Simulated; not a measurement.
# SnSb: single points about a listed cell

How do energy, forces, pressure and gap of SnSb change under moves of single atoms, random distortions, further strains and shifts, other functionals? Each case is one self-consistent run.

Method: DFT PBE, scalar-relativistic, plane waves, PAW.

1 further run of the same task is left out (set aside as unsound or not needed).

### 1 Starting point

The structure is cubic, space group Fm-3m (No. 225). Conventional cell: a = 6.130 Å, b = 6.130 Å, c = 6.130 Å, α = 90.00°, β = 90.00°, γ = 90.00°. Sn (site symmetry m-3m) has 6 Sb at 3.06 to 3.07 Å as nearest neighbours. Around Sb (site symmetry m-3m) lie 6 Sn at 3.06 to 3.07 Å.

Structure file:

```cif
data_structure
_symmetry_space_group_name_H-M 'P 1'
_symmetry_Int_Tables_number 1
_cell_length_a 4.3346
_cell_length_b 4.3346
_cell_length_c 4.3346
_cell_angle_alpha 60.000
_cell_angle_beta 60.000
_cell_angle_gamma 60.000
_cell_volume 57.59
loop_
_atom_site_label
_atom_site_type_symbol
_atom_site_fract_x
_atom_site_fract_y
_atom_site_fract_z
_atom_site_occupancy
Sn1 Sn 0.00000 0.00000 0.00000 1
Sb1 Sb 0.50000 0.50000 0.50000 1
```

The structure comes from the Crystallography Open Database.

### 2 A random distortion, cell strained

What differs from the listed cell: strain xx, yy, zz, yz, xz, xy = +0.0, +0.9, -0.9, -1.0, -0.6, +0.5 %; atoms moved by 0.06 Å root mean square, at most 0.06 Å.

input.yaml

```yaml
crystal:
  lattice:
    - [-0.00401515, 3.06080095, 3.00550835]
    - [3.0474069, -0.01615255, 3.01764575]
    - [3.08041695, 3.1059484, -0.0491626]
  atoms:
    - { symbol: Sn, position: [-0.0042202284, -0.0009836868, 0.0158482871] }
    - { symbol: Sb, position: [0.5042202284, 0.5009836868, 0.4841517129] }
basis:
  ecutwfc: 420
kpoints:
  mp_grid: { grid: [10, 10, 10] }
hamiltonian:
  xc: pbe
scf:
  occupations: { method: gaussian, width: 0.1 }
output:
  forces: true
  stress: true
  eigenvalues: true
```

On the command line:

```bash
> dft run input.yaml --threads 1 --pin off --max-ram 1331MiB --backend cpu --events-out ev --progress --plain --runs-dir out
```

Standard output, cut to the lines that bear on the results:

```text
Warning: RAYON_NUM_THREADS=1 ignored (pool sized by the plan → 1); use --threads N
[...]
Pseudopotentials: kind: paw
Pseudopotential: Sn, paw, valence charge 14, recommended cutoff 420 eV (normal), Sn.paw
Pseudopotential: Sb, paw, valence charge 15, recommended cutoff 420 eV (normal), Sb.paw
Functional definition: PBE
[...]
Crystal: 2 atoms, lattice volume = 57.545 Å³
Basis set: ecut = 420 eV, 1125 PW (Γ), exchange–correlation on 60×60×60 points (8 copies of the dense FFT grid, shifted against one another)
Bands: 19, of which v1, the nominal top of the filled ones, is band 15 counted from 1 (14 counted from 0)
Symmetry: 1 space group operations
Space group: P1 (ITA 1), of the structure as read, at distance tolerance 3.9e-5 Å
k-points: 504 of 1000 (time reversal used)
[...]
SCF iter   1: F=—  HF=-12508.663026 eV  |F-HF|=—  |Δ(HF+E_count)|=         —  Δρ=9.24e-4  dr2=3.87e-4  ethr=1.77e-3  ⟨swp⟩=6.1  Hψ=48608  notcnv=0
[...]
SCF iter   6: F=-12508.661787 eV  HF=-12508.661786 eV  |F-HF|=7.17e-8  |Δ(HF+E_count)|=   2.17e-7  Δρ=1.10e-5  dr2=8.63e-8  ethr=3.45e-10  ⟨swp⟩=4.2  Hψ=47513  notcnv=0
[...]
SCF converged after 6 iterations
Free energy (F): -12508.661787 eV
[...]
E sigma→0 (E₀):  -12508.658188 eV
Entropy (-TS):   -0.007197 eV (-3.598 meV/atom)
Fermi energy:    10.071815 eV
[...]
--- Forces (eV/Å), atoms counted from 1 ---
  atom   1  Sn    -0.13516310    -0.05249890     0.05589968
  atom   2  Sb     0.13516346     0.05249904    -0.05590080
[...]
--- Stress (GPa, compression-positive) ---
        2.219359       0.047529       0.008320
        0.047529       0.932948       0.065247
        0.008320       0.065247       2.699221
  P = ⅓ Tr σ = 1.9505 GPa (19.505 kbar)
--- Band table (eV; the first three rows and the last of 504) ---
  k-point 0: bands = ["-18.7132", "-18.7033", "-18.7000", "-18.6967", "-18.6915", "-11.3589", "-11.3574", "-11.3494", "-11.3478", "-11.3468", "-1.6515", "7.6943", "9.1128", "9.3274", "9.4670", "14.3297", "14.5957", "14.7305", "15.5519"]
[...]
```

Wall time 94 s (1 thread of an x86-64 CPU, shared host); peak memory 0.8 GiB.

Sizes of the forces (eV/Å): Sn1 0.16, Sb2 0.16.

### 3 Random moves and strain, cell strained

What differs from the listed cell: strain xx, yy, zz, yz, xz, xy = +2.1, -0.1, +0.0, -0.1, +2.0, -0.5 %; atoms moved by 0.03 Å root mean square, at most 0.03 Å.

input.yaml

```yaml
crystal:
  lattice:
    - [0.0473236, 3.0583796, 3.0604638]
    - [3.1893164, -0.0180222, 3.1258096]
    - [3.11404, 3.048449, 0.0572542]
  atoms:
    - { symbol: Sn, position: [0.002411093, -0.0062316476, -0.0027732463] }
    - { symbol: Sb, position: [0.497588907, 0.5062316476, 0.5027732463] }
basis:
  ecutwfc: 420
kpoints:
  mp_grid: { grid: [10, 10, 10] }
hamiltonian:
  xc: pbe
scf:
  occupations: { method: gaussian, width: 0.1 }
output:
  forces: true
  stress: true
  eigenvalues: true
```

On the command line:

```bash
> dft run input.yaml --threads 1 --pin off --max-ram 1331MiB --backend cpu --events-out ev --progress --plain --runs-dir out
```

Standard output, cut to the lines that bear on the results:

```text
Warning: RAYON_NUM_THREADS=1 ignored (pool sized by the plan → 1); use --threads N
[...]
[... 4 set-up lines as earlier in the session ...]
[...]
Crystal: 2 atoms, lattice volume = 58.688 Å³
Basis set: ecut = 420 eV, 1155 PW (Γ), exchange–correlation on 60×60×60 points (8 copies of the dense FFT grid, shifted against one another)
Bands: 19, of which v1, the nominal top of the filled ones, is band 15 counted from 1 (14 counted from 0)
[... 2 set-up lines as earlier in the session ...]
k-points: 504 of 1000 (time reversal used)
[...]
SCF iter   1: F=—  HF=-12508.675914 eV  |F-HF|=—  |Δ(HF+E_count)|=         —  Δρ=9.17e-4  dr2=3.92e-4  ethr=1.77e-3  ⟨swp⟩=6.1  Hψ=48667  notcnv=0
[...]
SCF iter   7: F=-12508.674690 eV  HF=-12508.674690 eV  |F-HF|=3.29e-9  |Δ(HF+E_count)|=   8.41e-8  Δρ=2.37e-6  dr2=2.68e-9  ethr=3.45e-10  ⟨swp⟩=6.4  Hψ=43605  notcnv=0
[...]
SCF converged after 7 iterations
Free energy (F): -12508.674690 eV
[...]
E sigma→0 (E₀):  -12508.671275 eV
Entropy (-TS):   -0.006830 eV (-3.415 meV/atom)
Fermi energy:    9.785643 eV
[...]
--- Forces (eV/Å), atoms counted from 1 ---
  atom   1  Sn     0.01582697     0.00779792     0.03165822
  atom   2  Sb    -0.01582803    -0.00779798    -0.03165852
[...]
--- Stress (GPa, compression-positive) ---
       -0.646929       0.050943      -0.314057
        0.050943       1.325438       0.027229
       -0.314057       0.027229       1.303602
  P = ⅓ Tr σ = 0.6607 GPa (6.607 kbar)
--- Band table (eV; the first three rows and the last of 504) ---
  k-point 0: bands = ["-18.9937", "-18.9829", "-18.9824", "-18.9754", "-18.9737", "-11.6328", "-11.6321", "-11.6232", "-11.6229", "-11.6222", "-1.7935", "7.2506", "8.8057", "8.9403", "9.3449", "13.9208", "14.4403", "14.4755", "14.9980"]
[...]
```

It took 1.8 min on 1 thread of an x86-64 CPU, shared host; peak memory 0.81 GiB.

### 4 A distortion of lower symmetry

Against the listed cell: strain xx, yy, zz, yz, xz, xy = +3.8, +3.8, +3.8, +1.0, +1.0, +1.0 %.

input.yaml

```yaml
crystal:
  lattice:
    - [0.0613, 3.21074075, 3.21074075]
    - [3.21074075, 0.0613, 3.21074075]
    - [3.21074075, 3.21074075, 0.0613]
  atoms:
    - { symbol: Sn, position: [0.0, 0.0, 0.0] }
    - { symbol: Sb, position: [0.5, 0.5, 0.5] }
basis:
  ecutwfc: 420
kpoints:
  mp_grid: { grid: [12, 12, 12] }
hamiltonian:
  xc: pbe
scf:
  occupations: { method: gaussian, width: 0.1 }
output:
  forces: true
  stress: true
  eigenvalues: true
  write_density: true
  write_potential: true
  elf: true
  volumetric_format: npy
```

On the command line:

```bash
> dft run input.yaml --threads 1 --pin off --max-ram 1331MiB --backend cpu --events-out ev --progress --plain --runs-dir out
```

Standard output, cut to the lines that bear on the results:

```text
Warning: RAYON_NUM_THREADS=1 ignored (pool sized by the plan → 1); use --threads N
[...]
[... 4 set-up lines as earlier in the session ...]
[...]
Crystal: 2 atoms, lattice volume = 64.303 Å³
Basis set: ecut = 420 eV, 1267 PW (Γ), exchange–correlation on 64×64×64 points (8 copies of the dense FFT grid, shifted against one another)
Bands: 19, of which v1, the nominal top of the filled ones, is band 15 counted from 1 (14 counted from 0)
Symmetry: 12 space group operations
Space group: R-3m (ITA 166), of the structure as read, at distance tolerance 4.0e-5 Å
k-points: 189 of 1728
[...]
SCF iter   1: F=—  HF=-12508.635535 eV  |F-HF|=—  |Δ(HF+E_count)|=         —  Δρ=9.18e-4  dr2=4.40e-4  ethr=1.77e-3  ⟨swp⟩=6.1  Hψ=18307  notcnv=0
[...]
SCF iter   7: F=-12508.634078 eV  HF=-12508.634078 eV  |F-HF|=7.94e-9  |Δ(HF+E_count)|=   1.93e-7  Δρ=2.86e-6  dr2=5.40e-9  ethr=3.45e-10  ⟨swp⟩=10.4  Hψ=24802  notcnv=0
[...]
SCF converged after 7 iterations
Free energy (F): -12508.634078 eV
[...]
E sigma→0 (E₀):  -12508.630591 eV
Entropy (-TS):   -0.006974 eV (-3.487 meV/atom)
Fermi energy:    8.524168 eV
[...]
--- Forces (eV/Å), atoms counted from 1 ---
  atom   1  Sn     0.00000000    -0.00000000     0.00000000
  atom   2  Sb    -0.00000000     0.00000000    -0.00000000
[...]
--- Stress (GPa, compression-positive) ---
       -3.393287      -0.243473      -0.243473
       -0.243473      -3.393287      -0.243473
       -0.243473      -0.243473      -3.393287
  P = ⅓ Tr σ = -3.3933 GPa (-33.933 kbar)
--- Band table (eV; the first three rows and the last of 189) ---
  k-point 0: bands = ["-20.1843", "-20.1843", "-20.1791", "-20.1777", "-20.1777", "-12.8872", "-12.8872", "-12.8813", "-12.8813", "-12.8799", "-2.4529", "5.3814", "7.6312", "7.9402", "7.9402", "12.6907", "12.6907", "12.8037", "13.7481"]
[...]
```

It took 39 s on 1 thread of an x86-64 CPU, shared host; peak memory 0.49 GiB.

Axes a, b and c in the maps are those of this run's conventional cell (a, b, c = 4.454, 4.454, 11.229 Å).

Density in a lattice plane of the grid's cell (edges 4.45 and 11.23 Å, at 0.000 of the third edge), which holds Sn and Sb.

Ten even steps from ' ' (0.02 e/Å³) to '@' (20.61 e/Å³):
```
::                  
                    
                    
                    
                    
                    
                    
                    
::                  
@@--              --
::                  
                    
                    
                    
                    
                    
                    
                    
::                  
%%--              --
```
Columns run along the first of these edges and rows up along the second, over one cell in 10 and 20 even steps from the bottom left corner. Atoms in the plane (fractional): Sn at (0.00, 0.00), Sb at (0.00, 0.50).

ELF in the same plane.

Values, 12 rows by 6 columns:
```
0.32 0.34 0.38 0.40 0.38 0.34
0.12 0.17 0.47 0.51 0.47 0.17
0.02 0.08 0.38 0.53 0.38 0.08
0.18 0.17 0.32 0.35 0.32 0.17
0.36 0.48 0.38 0.27 0.38 0.48
0.00 0.26 0.46 0.09 0.46 0.26
0.36 0.48 0.38 0.27 0.38 0.48
0.18 0.17 0.32 0.35 0.32 0.17
0.02 0.08 0.38 0.53 0.38 0.08
0.12 0.17 0.47 0.51 0.47 0.17
0.32 0.34 0.38 0.40 0.38 0.34
0.00 0.26 0.31 0.09 0.31 0.26
```
Columns run along the first of these edges and rows up along the second, over one cell in 6 and 12 even steps from the bottom left corner. Atoms in the plane (fractional): Sn at (0.00, 0.00), Sb at (0.00, 0.50).

Both are smooth fields of the valence electrons: close to the nuclei they are not physical.

The highest ELF values outside the cores: 0.58 on the Sb–Sn line, 1.3 Å from Sb; 0.50 beside Sb, off the lines to its neighbours, 1.4 Å from Sb.

### 5 A single atom displaced

What differs from the listed cell: atom 1 (Sn) moved by 0.22 Å.

input.yaml

```yaml
crystal:
  lattice:
    - [0.0, 3.065, 3.065]
    - [3.065, 0.0, 3.065]
    - [3.065, 3.065, 0.0]
  atoms:
    - { symbol: Sn, position: [0.0310880914, -0.024141925, 0.0402039152] }
    - { symbol: Sb, position: [0.5, 0.5, 0.5] }
basis:
  ecutwfc: 420
kpoints:
  mp_grid: { grid: [10, 10, 10] }
hamiltonian:
  xc: pbe
scf:
  occupations: { method: gaussian, width: 0.1 }
output:
  forces: true
  stress: true
  eigenvalues: true
```

On the command line:

```bash
> dft run input.yaml --threads 1 --pin off --max-ram 1331MiB --backend cpu --events-out ev --progress --plain --runs-dir out
```

Standard output:

```text
Warning: RAYON_NUM_THREADS=1 ignored (pool sized by the plan → 1); use --threads N
Engine: dft, x86_64-unknown-linux-gnu
[... 4 set-up lines as earlier in the session ...]
  parameter kappa = 0.804
  parameter beta = 0.06672455060314922
  exchange = pbe_x(kappa = kappa, mu = beta*pi^2/3)
  correlation = pbe_c(beta = beta)
Crystal: 2 atoms, lattice volume = 57.587 Å³
Basis set: ecut = 420 eV, 1139 PW (Γ), exchange–correlation on 60×60×60 points (8 copies of the dense FFT grid, shifted against one another)
Bands: 19, of which v1, the nominal top of the filled ones, is band 15 counted from 1 (14 counted from 0)
[... 2 set-up lines as earlier in the session ...]
k-points: 504 of 1000 (time reversal used)
Non-local potential: Sn, projectors of the file, l = 0: 2, l = 1: 2, l = 2: 2, l = 3: 2
Non-local potential: Sb, projectors of the file, l = 0: 2, l = 1: 2, l = 2: 2, l = 3: 2
PAW form: soft (Blöchl's): semilocal exchange-correlation on the pseudo side does not see the compensation charge
PAW one-centre angular grid: Sn, 590 points (default); XC on 64 Gauss nodes
PAW one-centre angular grid: Sb, 590 points (default); XC on 64 Gauss nodes
Initial density: superposition of atomic densities (neutral atoms: chi_scale 0, normalization atom), corrected by the library's trained network
Initial wavefunctions: pseudopotential atomic-orbital guess
Functional: x = pbe(κ = 0.804, μ = 0.2195149727645171), c = pbe(β = 0.06672455060314922)
SCF iter   1: F=—  HF=-12508.631194 eV  |F-HF|=—  |Δ(HF+E_count)|=         —  Δρ=1.22e-3  dr2=9.79e-4  ethr=1.77e-3  ⟨swp⟩=6.1  Hψ=48922  notcnv=0
preconditioner: auto → Kerker (q_TF=auto, 2.434 Å⁻¹)  [metal: Δε(μ)=0.004 eV  Ē_g=8.925 eV  σ=0.100 eV  W_gap=0.02  n_scr=14 (ndim 8)  ℏωp=14.7 eV  f_vac=0.000  D(μ)=1.36/eV (n_scr^D=14)]
SCF iter   2: F=—  HF=-12508.629860 eV  |F-HF|=—  |Δ(HF+E_count)|=   1.33e-3  Δρ=7.59e-4  dr2=4.48e-4  ethr=3.38e-6  ⟨swp⟩=2.1  Hψ=20662  notcnv=0
SCF iter   3: F=—  HF=-12508.629791 eV  |F-HF|=—  |Δ(HF+E_count)|=   6.93e-5  Δρ=3.54e-4  dr2=1.01e-4  ethr=1.54e-6  ⟨swp⟩=2.2  Hψ=16894  notcnv=0
SCF iter   4: F=—  HF=-12508.629780 eV  |F-HF|=—  |Δ(HF+E_count)|=   1.06e-5  Δρ=1.22e-4  dr2=9.20e-6  ethr=3.48e-7  ⟨swp⟩=2.1  Hψ=11550  notcnv=0
SCF iter   5: F=—  HF=-12508.629781 eV  |F-HF|=—  |Δ(HF+E_count)|=   8.62e-7  Δρ=4.30e-5  dr2=1.08e-6  ethr=3.17e-8  ⟨swp⟩=2.0  Hψ=16622  notcnv=0
SCF iter   6: F=—  HF=-12508.629781 eV  |F-HF|=—  |Δ(HF+E_count)|=   3.61e-7  Δρ=1.36e-5  dr2=1.11e-7  ethr=3.72e-9  ⟨swp⟩=2.0  Hψ=16780  notcnv=0
```

Run time: 78 s. Hardware: 1 thread of an x86-64 CPU, shared host.

Time ran out before the run ended; nothing from it is used below.

### 6 Functional and cell changed: PBEsol

Against the listed cell: strain xx, yy, zz, yz, xz, xy = -0.4, -0.4, -0.4, +0.0, +0.0, +0.0 %.

input.yaml

```yaml
crystal:
  lattice:
    - [0.0, 3.05197375, 3.05197375]
    - [3.05197375, 0.0, 3.05197375]
    - [3.05197375, 3.05197375, 0.0]
  atoms:
    - { symbol: Sn, position: [0.0, 0.0, 0.0] }
    - { symbol: Sb, position: [0.5, 0.5, 0.5] }
basis:
  ecutwfc: 420
kpoints:
  mp_grid: { grid: [12, 12, 12] }
hamiltonian:
  xc: pbesol
scf:
  occupations: { method: gaussian, width: 0.1 }
output:
  forces: true
  stress: true
  eigenvalues: true
```

On the command line:

```bash
> dft run input.yaml --threads 1 --pin off --max-ram 1331MiB --backend cpu --events-out ev --progress --plain --runs-dir out
```

Standard output, cut to the lines that bear on the results:

```text
Warning: RAYON_NUM_THREADS=1 ignored (pool sized by the plan → 1); use --threads N
[...]
[... 3 set-up lines as earlier in the session ...]
Functional definition: PBEsol
[...]
Crystal: 2 atoms, lattice volume = 56.855 Å³
Basis set: ecut = 420 eV, 1139 PW (Γ), exchange–correlation on 60×60×60 points (8 copies of the dense FFT grid, shifted against one another)
Bands: 19, of which v1, the nominal top of the filled ones, is band 15 counted from 1 (14 counted from 0)
Symmetry: 48 space group operations
Space group: Fm-3m (ITA 225), of the structure as read, at distance tolerance 3.8e-5 Å
k-points: 72 of 1728
[...]
SCF iter   1: F=—  HF=-12357.913907 eV  |F-HF|=—  |Δ(HF+E_count)|=         —  Δρ=2.34e-3  dr2=2.67e-3  ethr=1.77e-3  ⟨swp⟩=6.1  Hψ=6960  notcnv=0
[...]
SCF iter   7: F=-12357.910558 eV  HF=-12357.910558 eV  |F-HF|=1.55e-9  |Δ(HF+E_count)|=   3.74e-8  Δρ=3.66e-6  dr2=7.76e-9  ethr=3.45e-10  ⟨swp⟩=6.7  Hψ=6267  notcnv=0
[...]
SCF converged after 7 iterations
Free energy (F): -12357.910558 eV
[...]
E sigma→0 (E₀):  -12357.907628 eV
Entropy (-TS):   -0.005861 eV (-2.930 meV/atom)
Fermi energy:    10.127527 eV
[...]
--- Forces (eV/Å), atoms counted from 1 ---
  atom   1  Sn    -0.00000000     0.00000000    -0.00000000
  atom   2  Sb     0.00000000    -0.00000000    -0.00000000
[...]
--- Stress (GPa, compression-positive) ---
       -0.513751       0.000000       0.000000
       -0.000000      -0.513751      -0.000000
       -0.000000       0.000000      -0.513751
  P = ⅓ Tr σ = -0.5138 GPa (-5.138 kbar)
--- Band table (eV; the first three rows and the last of 72) ---
  k-point 0: bands = ["-18.6089", "-18.6089", "-18.5951", "-18.5951", "-18.5951", "-11.2663", "-11.2663", "-11.2551", "-11.2551", "-11.2551", "-1.7206", "7.7542", "9.3183", "9.3183", "9.3183", "14.7039", "14.7039", "14.7039", "15.5259"]
[...]
```

Run time: 13 s. Hardware: 1 thread of an x86-64 CPU, shared host; peak memory 0.39 GiB.

### 7 Summary of results

| step | case | energy (meV/atom) | pressure (GPa) | largest force (eV/Å) | gap on the mesh (eV) |
| --- | --- | --- | --- | --- | --- |
| 2 | a random distortion, cell strained | +0.0 | 2.0 | 0.16 | 0.00 |
| 3 | random moves and strain, cell strained | -6.5 | 0.7 | 0.04 | 0.00 |
| 4 | a distortion of lower symmetry | +13.8* | -3.4 | 0.00 | 0.00 |
| 5 | a single atom displaced | timeout |  |  |  |
| 6 | functional and cell changed: PBEsol | n/a | -0.5 | 0.00 | 0.00 |

Energies are counted from step 2, with the smearing taken to zero; a star marks another k mesh, which can shift energies by itself, so starred rows don't rank against the others. Other atoms or functionals have another zero of energy (n/a). A gap of 0.00 means none on the mesh at this level.

In words: Among the distorted cells of the listed formula and level the largest force, 0.16 eV/Å, comes in step 2, shared by 2 atoms. The distorted cells of the listed formula and level show no gap on the mesh. The runs treat Sb without spin-orbit coupling.
